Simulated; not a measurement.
The system is LaTe.

```
La Te
1.0
     0.00000    3.21800    3.21800
     3.21800    0.00000    3.21800
     3.21800    3.21800    0.00000
La Te
1 1
Direct
  0.00000 0.00000 0.00000
  0.50000 0.50000 0.50000
```

- Program: an electronic-structure code
- Task: relaxation of cell and atoms
- Functional: HSEsol
- Potentials or basis: built-in PAW
- Cutoff: 420 eV (not typed: the program's choice for these potentials)
- k mesh: 4 × 4 × 4
- Occupations: fermi-dirac, width 0.05 eV
- Spin: no spin polarisation

At the start: volume 33.32 Å³/atom.

Task: How do energy, volume and symmetry change on relaxing?

Result: It ends after 4 steps and the volume is 32.72 Å³/atom (-1.8 %); space group Fm-3m (No. 225, to 0.05 Å).

Step by step:
```csv
step,energy change (eV),largest force (eV/Å),volume (Å³)
1,0.0000,0.0000,66.65
2,-0.0014,0.0000,64.35
3,-0.0048,0.0000,65.44
4,-0.0046,0.0000,65.44
```

Final structure:
```cif
data_structure
_symmetry_space_group_name_H-M 'P 1'
_symmetry_Int_Tables_number 1
_cell_length_a 4.5233
_cell_length_b 4.5233
_cell_length_c 4.5233
_cell_angle_alpha 60.000
_cell_angle_beta 60.000
_cell_angle_gamma 60.000
_cell_volume 65.44
loop_
_atom_site_label
_atom_site_type_symbol
_atom_site_fract_x
_atom_site_fract_y
_atom_site_fract_z
_atom_site_occupancy
La1 La 0.00000 0.00000 0.00000 1
Te1 Te 0.50000 0.50000 0.50000 1
```

Caveat: the k mesh is coarse (spacing up to 0.42 Å⁻¹), so the values aren't converged, least of all with exact exchange; the magnetic or orbital state may not be the lowest; the plane-wave basis is chosen anew once the cell has moved, so the energies of steps on either side of that aren't comparable; the PAW data sets come from PBE, with cores solved anew for the run's functional, which leaves a small shift of forces and pressure.

Timing: the HSEsol cell relaxation behind this (2 atoms in its input) took 50 s of wall time on one NVIDIA H100 GPU, with 2 threads of AMD EPYC 7R13 (Zen 3). The host was shared, and the program was a development build.
